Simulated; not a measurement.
The system is KNaCl2.

```
K Cl Na
1.0
     2.08632    1.20454    6.94949
    -2.08632    1.20454    6.94949
     0.00000   -2.40908    6.94949
K Cl Na
1 2 1
Direct
  0.50000 0.50000 0.50000
  0.25953 0.25953 0.25953
  0.74047 0.74047 0.74047
  0.00000 0.00000 0.00000
```

The cell comes from a database or a generator and needn't be the stable form of this composition.

| Quantity | Value |
| --- | --- |
| Program | unnamed code |
| Task | single point |
| Functional | PBE |
| Potentials or basis | built-in PAW |
| Cutoff | 420 eV (not typed: the program's choice for these potentials) |
| k mesh | 8 × 8 × 8 |
| Occupations | fermi-dirac, width 0.05 eV |
| Spin | no spin polarisation |

On this cell: pressure 1.1 GPa; largest force 0.032 eV/Å; band gap on the k mesh 5.12 eV, direct.

The same run follows on a disturbed copy (atoms moved at random, drawn with an rms of 0.05 Å):

```
K Cl Na
1.0
     2.08632    1.20454    6.94949
    -2.08632    1.20454    6.94949
     0.00000   -2.40908    6.94949
K Cl Na
1 2 1
Direct
  0.49343 0.49662 0.50979
  0.25829 0.26133 0.26088
  0.74341 0.74139 0.73664
  0.01961 0.98650 0.99153
```

Problem. What does the disturbed cell give?

Solution. The energy moves by +1.5 meV/atom; pressure 1.1 GPa; largest force 0.104 eV/Å; band gap on the k mesh 5.12 eV, direct.

Forces on the atoms (eV/Å):
```
K    0.014  0.066 -0.002
Cl   0.047 -0.008 -0.082
Cl   0.027 -0.028  0.037
Na  -0.088 -0.030  0.047
```

Stress tensor (GPa, compression positive):
```
1.15 0.00 0.01
0.00 1.10 0.02
0.01 0.02 1.02
```

A k mesh can miss the band edges.

Timing: of two timed runs behind this (PBE single point; inputs of 4 atoms), the shorter took 1.7 s of wall time and the longer 11 s, on 2 threads of Intel Xeon Platinum 8581C (Emerald Rapids). Launch command: `dft run input.yaml --threads 2 --pin off --max-ram 5120MiB --backend cpu --events-out ev --progress --plain --runs-dir out`. The hosts were shared, so the times are rough. The program was a development build.
